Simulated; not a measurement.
## Which way does BaS + MgTe ⇌ BaTe + MgS run?

Plane-wave DFT with scalar-relativistic PAW potentials, cutoff 420 eV, Γ-centred meshes chosen by cell and gap, Gaussian smearing with energies taken to zero width. Every cell was relaxed (cell and atoms) in a run of its own, within the symmetry of its start. Functional: PBEsol.

Total energies hold large constants for each element; a whole number of eV per atom of each element is taken off below, which cancels in a balanced reaction.

| compound | lowest structure computed | structures tried | V (Å³/atom) | gap on mesh (eV) | E (eV per formula unit, common shift removed) |
| --- | --- | --- | --- | --- | --- |
| BaS | Fm-3m | 3 | 31.73 | 2.04 | -3.7981 |
| MgTe | P6_3/mmc | 4 | 25.79 | 0.83 | -1.2477 |
| BaTe | Fm-3m | 3 | 41.79 | 1.46 | -2.7094 |
| MgS | Fm-3m | 4 | 17.39 | 2.73 | -2.9177 |

Problem. Work out the reaction energy at 0 K.

Solution. ΔE = E(BaTe) + E(MgS) − E(BaS) − E(MgTe) = -0.581 eV, or -56 kJ per mole of reaction (-145 meV/atom). The right side is lower: Ba takes Te and Mg takes S. Pauling's electronegativities (Ba 0.89, Mg 1.31; S 2.58, Te 2.1) would pair Ba with S, the most ionic bond; the result goes the other way, so matching of sizes, lattice energies or covalent bonding outweigh it. The smaller cation ends with the smaller anion, the pairing that gives the greater sum of ionic lattice energies, which go as 1/(r₊ + r₋). All four are computed as solids; where they are solids at ordinary conditions entropy changes little. A lower structure that wasn't tried would shift the value, and mixed crystals may lie lower than either side. This functional puts MgTe lowest in P6_3/mmc, which isn't its usual phase at room temperature.

Spin-orbit coupling is left out, which matters for the bands of heavy elements.

Run times: 4 timed runs behind this (PBEsol cell relaxation; inputs of 2 to 4 atoms) took 7 to 22 s of wall time each, on one thread of Arm Neoverse N1 or Arm Neoverse V1 (where recorded). Launch command of the longest: `dft run input.yaml --threads 1 --pin off --max-ram 2560MiB --backend cpu --events-out ev --progress --plain --runs-dir out`. Some hosts were shared with other jobs. The program was a development build.
